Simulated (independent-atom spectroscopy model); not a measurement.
Data sheet for SrN₂ from an independent-atom model

Density 4.207 g/cm³ (from a cell in the Crystallography Open Database); formula mass 116 g/mol; mass fractions Sr 75.8 %, N 24.2 %.

**Ion backscattering.** Simulated ion backscattering from a thin film (Rutherford cross sections with L'Ecuyer screening, mean atomic weights, no energy loss or resonances); ideal resolution, and atoms about as light as the ion give no peak.

Conditions: 1 MeV ⁴He ions, scattering angle 165°.

```
energy (keV)  assignment  relative intensity  kinematic factor  cross section (b/sr)
         315           N                 5.8            0.3147                 0.223
         835          Sr               100.0            0.8355                  7.61
```

**Neutron scattering length density.** Computed from tabulated neutron scattering lengths and cross sections; absorption goes as the wavelength, and magnetic scattering is left out.

Wavelength 1.798 Å.

- Scattering length density: 5.64 × 10⁻⁶ Å⁻²
- Critical q: 0.0168 Å⁻¹
- Absorption coefficient: 0.111 cm⁻¹
- Incoherent coefficient: 0.0232 cm⁻¹
- N × coherent cross section (no crystal structure): 0.618 cm⁻¹
- 1/e length, absorption and incoherent: 74.3 mm
- X-ray scattering length density at Cu Kα (rₑNΣf₁, Henke): 31.9 × 10⁻⁶ Å⁻²
